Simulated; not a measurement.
**Phonons of LiPt (P-6m2)**

```xyz
2
Lattice="2.7041 0.0000 0.0000 -1.3520 2.3418 0.0000 0.0000 0.0000 4.1194" Properties=species:S:1:pos:R:3 pbc="T T T"
Li    0.0000    0.0000    2.0597
Pt    1.3520    0.7806    0.0000
```

Computed, not measured; unless marked otherwise by LDA, all-electron LAPW, scalar-relativistic. k mesh 16×16×10, Fermi-Dirac smearing of 0.050 eV, basis error target 1 meV/atom. The cell was relaxed by PAW under this functional, which moved its volume by -4 % from the database entry's.

Atoms are displaced by 0.01 Å in the smallest supercells that hold the wave vectors of a 2×2×2 mesh. Negative values stand for unstable modes.

(1) What are the phonon energies at the solved wave vectors, in cm⁻¹?

(2) Is the structure dynamically stable at these wave vectors?

(3) How do the optical zone-centre modes decompose, and which are active?

(4) How well do frozen-core PAW files reproduce these all-electron values?

Results:

(1) 

| q | point | modes (cm⁻¹) |
| --- | --- | --- |
| 0.000 0.000 0.000 | Gamma | 211.6 (×2), 451.8 |
| 0.500 0.000 0.000 | M | 110.1, 110.9, 175.2, 283.4, 442.5, 479.3 |
| 0.000 0.000 0.500 | A | 40.3 (×2), 98.7, 206.2 (×2), 490.3 |
| 0.500 0.000 0.500 | L | 113.8, 120.5, 165.9, 284.0, 438.3, 445.3 |

(2) Yes, no mode is unstable there; wave vectors off this mesh aren't tested.

(3) Point group -6m2: Γ_opt = E' + A2''.

```json
{"label": "E'", "cm⁻¹": "211.6", "activity": "IR and Raman", "mostly": "Li (97 %)"}
{"label": "A2''", "cm⁻¹": "451.8", "activity": "IR", "mostly": "Li (97 %)"}
```

In a metal the activity is that of symmetry alone; free carriers screen the infrared modes.

(4) With a cutoff of 420 eV and displacements of 0.0025 Å, the r.m.s. difference over the modes is 0.1 cm⁻¹; the largest difference is 451.5 (PAW) against 451.8 cm⁻¹ (LAPW).

Known limits: responses of metals move with mesh and smearing; no spin-orbit coupling on heavy atoms; the frozen-core PAW files of the compared runs were fitted under PBE, their cores solved anew for this functional.

Cost: of two timed runs behind this (LDA phonon), the shorter needed 1.7 min of wall time and the longer 36 min, on 2 threads of Intel Xeon 6975P-C (Granite Rapids). Launch command: `dft run input.yaml --threads 2 --pin off --max-ram 6144MiB --backend cpu --events-out ev --progress --plain --runs-dir out`. The hosts were shared, and the program was a development build.
